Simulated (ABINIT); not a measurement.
# Pb (Fm-3m) in ABINIT: further runs

Aim: see how the results for Pb move with the level of theory and the settings. Levels: OLYP, AM05, PBEsol. Tasks: equation of state.

Everything below comes from runs of ABINIT 10.8.3 (patched build). Logs are shortened: lines on timing, memory, paths and dates and some standing lists are left out, and cuts for length are marked. The log counts tension as positive stress, the text compression.

## Step 1: The structure

The structure is cubic, space group Fm-3m (No. 225). Conventional cell: a = 4.950 Å, b = 4.950 Å, c = 4.950 Å, α = 90.00°, β = 90.00°, γ = 90.00°. Pb (site symmetry m-3m) is surrounded by 12 Pb at 3.50 Å.

## Step 2: Equation of state, OLYP

run.abi

```
# Datasets: one volume each
ndtset 7
getwfk -1
scalecart1 3*0.9795861087
scalecart2 3*0.9864848297
scalecart3 3*0.9932883884
scalecart4 3*1.0000000000
scalecart5 3*1.0066227096
scalecart6 3*1.0131594038
scalecart7 3*1.0196128224

# Pseudopotentials
pp_dirpath "./"
pseudos "Pb.GGA_PBE-JTH_sp.xml"

# Structure
acell 3*1.0
rprim
     0.0000000000     4.6771099530     4.6771099530
     4.6771099530     0.0000000000     4.6771099530
     4.6771099530     4.6771099530     0.0000000000
ntypat 1
znucl 82
natom 1
typat 1
xred
     0.0000000000     0.0000000000     0.0000000000

# Plane-wave basis
ecut 408.170794 eV
pawecutdg 30.0

# k points
kptopt 1
ngkpt 9 9 9
nshiftk 1
shiftk 0.0 0.0 0.0

# Exchange and correlation
ixc -110131

# Bands and occupations
nband 6
occopt 3
tsmear 0.00183747

# SCF cycle
nstep 100
tolvrs 1.0e-9

# Output
iomode 3
prtwf 1
prtden 0
prteig 0
prtebands 0
enunit 2
```

Potentials or basis: JTH PAW PBE v2.0 sp.

The run is started by

```bash
> abinit run.abi > log 2>&1
```

run.abo:

```text
.Version 10.8.3 of ABINIT
 DATASET    1 : space group Fm -3 m (#225); Bravais cF (face-center cubic)
================================================================================
 Values of the parameters that define the memory need for DATASET  1.
     intxc =       0    ionmov =       0      iscf =      17    lmnmax =      13
     lnmax =       5     mgfft =      24  mpssoang =       3    mqgrid =    3001
     natom =       1  nloc_mem =       2    nspden =       1   nspinor =       1
    nsppol =       1      nsym =      48    n1xccc =       1    ntypat =       1
    occopt =       3   xclevel =       2
       mpw =         543          nfft =       13824          nkpt =          35
 PAW method is used; the additional fine FFT grid is defined by:
   mgfftf=        32    nfftf =     32768
================================================================================
================================================================================
[... 71 lines left out ...]
 DATASET    7 : space group Fm -3 m (#225); Bravais cF (face-center cubic)
================================================================================
 Values of the parameters that define the memory need for DATASET  7.
     intxc =       0    ionmov =       0      iscf =      17    lmnmax =      13
     lnmax =       5     mgfft =      24  mpssoang =       3    mqgrid =    3001
     natom =       1  nloc_mem =       2    nspden =       1   nspinor =       1
    nsppol =       1      nsym =      48    n1xccc =       1    ntypat =       1
    occopt =       3   xclevel =       2
       mpw =         612          nfft =       13824          nkpt =          35
 PAW method is used; the additional fine FFT grid is defined by:
   mgfftf=        36    nfftf =     46656
================================================================================
================================================================================

--------------------------------------------------------------------------------
------------- Echo of variables that govern the present computation ------------
--------------------------------------------------------------------------------
 -outvars: echo values of preprocessed input variables --------
            acell      1.0000000000E+00  1.0000000000E+00  1.0000000000E+00 Bohr
              amu      2.07200000E+02
             ecut      1.50000000E+01 Hartree
           enunit           2
           getwfk          -1
              ixc     -110131
           jdtset        1    2    3    4    5    6    7
         kptrlatt        9    0    0      0    9    0      0    0    9
          kptrlen1     5.83146542E+01
          kptrlen2     5.87253343E+01
          kptrlen3     5.91303494E+01
          kptrlen4     5.95298910E+01
          kptrlen5     5.99241401E+01
          kptrlen6     6.03132688E+01
          kptrlen7     6.06974401E+01
[... 36 lines left out ...]
            rprim6     0.0000000000E+00  4.7386579315E+00  4.7386579315E+00
                       4.7386579315E+00  0.0000000000E+00  4.7386579315E+00
                       4.7386579315E+00  4.7386579315E+00  0.0000000000E+00
            rprim7     0.0000000000E+00  4.7688412799E+00  4.7688412799E+00
                       4.7688412799E+00  0.0000000000E+00  4.7688412799E+00
                       4.7688412799E+00  4.7688412799E+00  0.0000000000E+00
          spgroup         225
           tolvrs      1.00000000E-09
           tsmear      1.83747000E-03 Hartree
            typat      1
           useylm           1
            znucl       82.00000

================================================================================

 chkinp: Checking input parameters for consistency, jdtset=   1.

 chkinp: Checking input parameters for consistency, jdtset=   2.
[... 36 lines left out ...]
 getcut: wavevector=  0.0000  0.0000  0.0000  ngfft=  32  32  32
         ecut(hartree)=     30.000   => boxcut(ratio)=   2.00304

--- Pseudopotential description ------------------------------------------------
- pspini: atom type   1  psp file is ./Pb.GGA_PBE-JTH_sp.xml
 Pseudopotential format is: paw10
 basis_size (lnmax)=  5 (lmn_size= 13), orbitals=   0   0   1   1   2
 Spheres core radius: rc_sph= 2.91365156
 Shapefunction is SIN type: shapef(r)=[sin(pi*r/rshp)/(pi*r/rshp)]**2
 Radius for shape functions =  2.21205640
 Compensation charge density is not taken into account in XC energy/potential

   1.63392731E+02                                ecore*ucvol(ha*bohr**3)
--------------------------------------------------------------------------------

[... 1201 lines left out ...]
-Cartesian components of stress tensor (GPa)         [Pressure=  6.5927E-02 GPa]
- sigma(1 1)= -6.59270879E-02  sigma(3 2)=  0.00000000E+00
- sigma(2 2)= -6.59270879E-02  sigma(3 1)=  0.00000000E+00
- sigma(3 3)= -6.59270879E-02  sigma(2 1)=  0.00000000E+00

== END DATASET(S) ==============================================================
================================================================================

 -outvars: echo values of variables after computation  --------
            acell      1.0000000000E+00  1.0000000000E+00  1.0000000000E+00 Bohr
           etotal1    -3.6451548322E+00
           etotal2    -3.6458896201E+00
           etotal3    -3.6464533718E+00
           etotal4    -3.6468656676E+00
           etotal5    -3.6471456989E+00
           etotal6    -3.6473095447E+00
           etotal7    -3.6473683990E+00
            fcart1    -0.0000000000E+00 -0.0000000000E+00 -0.0000000000E+00
            fcart2    -0.0000000000E+00 -0.0000000000E+00 -0.0000000000E+00
            fcart3    -0.0000000000E+00 -0.0000000000E+00 -0.0000000000E+00
            fcart4    -0.0000000000E+00 -0.0000000000E+00 -0.0000000000E+00
            fcart5    -0.0000000000E+00 -0.0000000000E+00 -0.0000000000E+00
            fcart6    -0.0000000000E+00 -0.0000000000E+00 -0.0000000000E+00
            fcart7    -0.0000000000E+00 -0.0000000000E+00 -0.0000000000E+00
            rprim1     0.0000000000E+00  4.5816319388E+00  4.5816319388E+00
                       4.5816319388E+00  0.0000000000E+00  4.5816319388E+00
                       4.5816319388E+00  4.5816319388E+00  0.0000000000E+00
[... 17 lines left out ...]
                       4.7688412799E+00  4.7688412799E+00  0.0000000000E+00
           strten1    -2.0228618156E-04 -2.0228618156E-04 -2.0228618156E-04
                       0.0000000000E+00  0.0000000000E+00  0.0000000000E+00
           strten2    -1.5772112812E-04 -1.5772112812E-04 -1.5772112812E-04
                       0.0000000000E+00  0.0000000000E+00  0.0000000000E+00
           strten3    -1.1825031081E-04 -1.1825031081E-04 -1.1825031081E-04
                       0.0000000000E+00  0.0000000000E+00  0.0000000000E+00
           strten4    -8.3701185975E-05 -8.3701185975E-05 -8.3701185975E-05
                       0.0000000000E+00  0.0000000000E+00  0.0000000000E+00
           strten5    -5.3532881323E-05 -5.3532881323E-05 -5.3532881323E-05
                       0.0000000000E+00  0.0000000000E+00  0.0000000000E+00
           strten6    -2.6682072324E-05 -2.6682072324E-05 -2.6682072324E-05
                       0.0000000000E+00  0.0000000000E+00  0.0000000000E+00
           strten7    -2.2408161727E-06 -2.2408161727E-06 -2.2408161727E-06
                       0.0000000000E+00  0.0000000000E+00  0.0000000000E+00
 Calculation completed.
```

Wall time 21 s (1 thread of Arm Neoverse V2, shared host); peak memory 0.13 GiB.

What came out:

```
Equilibrium volume : 32.22 Å³/atom (rough: see the caveat)
Bulk modulus       : 34 GPa (rough)
```

Energy against volume, from the lowest point:
```tsv
volume (Å³/atom)	energy (meV/atom)
28.503	60.23
29.110	40.24
29.716	24.90
30.323	13.68
30.929	6.06
31.535	1.60
32.142	0.00
```

Caveat: pressures at fixed basis lie under the slope of the energies; the minimum lies near or beyond the end of the volumes run; the PAW data sets were made with another functional, which shifts forces and pressure a little; this set keeps more shells in the core, which shifts pressures and gaps. Spin-orbit coupling is left out, which matters for the levels of Pb.

(Continued in part 2 of 2.)
